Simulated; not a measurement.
## SbPbClO₂: reading a single point

```xyz
10
Lattice="5.5683 0.0000 0.0000 2.7841 -6.0846 0.0000 0.0000 0.0000 -5.4143" Properties=species:S:1:pos:R:3 pbc="T T T"
Pb    2.7841   -1.4457   -4.0607
Pb    5.5683   -4.6389   -1.3536
Sb    2.7841   -5.1171   -4.0607
Sb    5.5683   -0.9674   -1.3536
O     1.2156    0.0000    0.0000
O     4.3527    0.0000   -2.7071
O     4.3527    0.0000    0.0000
O     1.2156    0.0000   -2.7071
Cl    5.5683   -3.0934   -4.0607
Cl    2.7841   -2.9912   -1.3536
```

The numbers come from plane-wave PAW DFT: PBE, no spin polarisation, 420 eV, 5×5×5 Γ-centred k points, gaussian occupations (width 0.0364 eV). Nothing was relaxed.

Q: What do density and ELF say about some of the short contacts?

A: Sb–O at 2.06 Å: least valence density 0.69 e/Å³ and ELF 0.28 there. O–O at 2.43 Å: least valence density 0.27 e/Å³ and ELF 0.09 there, a closed-shell (ionic or weak) contact. Pb–O at 2.53 Å: least valence density 0.29 e/Å³ and ELF 0.15 there, a closed-shell (ionic or weak) contact. Both are smooth PAW fields, read partly inside the augmentation spheres.

Q: Which atom feels the largest force, and which way?

A: The largest is on O5 (and as large on other atoms): 1.31 eV/Å, components (1.31, 0.00, 0.00). It makes 126° with the line to a nearest neighbour, Sb3 at 2.06 Å.

Q: What is the formation energy?

A: -1.26 eV an atom against the elements' usual phases (free molecules for gases, crystals otherwise, with no correction for O₂ or N₂), so it is bound against them; other compounds may still compete. Relaxing would lower it.

Q: What is the character of the valence top and the conduction bottom?

A: Within 0.7 eV of the edges, the states project mainly on O p (37 %), Cl p (19 %) and Sb s (18 %) below the gap and on Pb p (49 %), Sb p (20 %) and O s (12 %) above it.

Q: Is there a gap, and of what kind?

A: The gap is 1.91 eV, direct at the points sampled. A semilocal functional usually gives too small a gap.

Origin: a database entry at a rescaled volume. Caveats: no spin-orbit coupling, which can shift this gap by tenths of an eV.

The run behind this (10 atoms in its input) took 88 s of wall time on one thread (processor not recorded). The program was a development build.
